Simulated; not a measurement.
Relax this structure to zero stress and force, keeping its symmetry:

```
Hg Te
1.0
     4.51291    0.00000    0.00000
    -2.25646    3.90830    0.00000
     0.00000    0.00000   10.15632
Hg Te
3 3
Direct
  0.35569 0.35569 0.00000
  0.00000 0.64431 0.66667
  0.64431 0.00000 0.33333
  0.45872 0.45872 0.50000
  0.00000 0.54128 0.16667
  0.54128 0.00000 0.83333
```

Theory: DFT PBEsol, scalar-relativistic, plane waves, PAW.

Plane waves to 420 eV, a k mesh through Γ of 12×12×4 on the computed 6-atom cell and Gaussian smearing (0.02 eV); no spin polarisation.

Question: What does it relax to?

Answer: The volume is unchanged to within 0.01 Å³/atom to 29.86 Å³/atom, and the energy changes by under 0.1 meV/atom. Final structure:
```
CELL_PARAMETERS angstrom
4.51291 0.00000 0.00000
-2.25646 3.90830 0.00000
0.00000 0.00000 10.15632
ATOMIC_POSITIONS crystal
Hg 0.35569 0.35569 0.00000
Hg 0.00000 0.64431 0.66667
Hg 0.64431 0.00000 0.33333
Te 0.45872 0.45872 0.50000
Te 0.00000 0.54128 0.16667
Te 0.54128 0.00000 0.83333
```

Spin–orbit coupling is left out, which can shift energies with elements as heavy as these.

This form isn't the usual stable structure of the compound.

A run of the PBEsol cell relaxation behind this (6 atoms in its input) took 66 s on one thread of Intel Xeon 6975P-C (Granite Rapids), with a peak memory of 0.82 GiB. Launch command: `dft run input.yaml --threads 1 --pin off --max-ram 2560MiB --backend cpu --events-out ev --progress --plain --runs-dir out`. The host was shared, and the program was a development build.
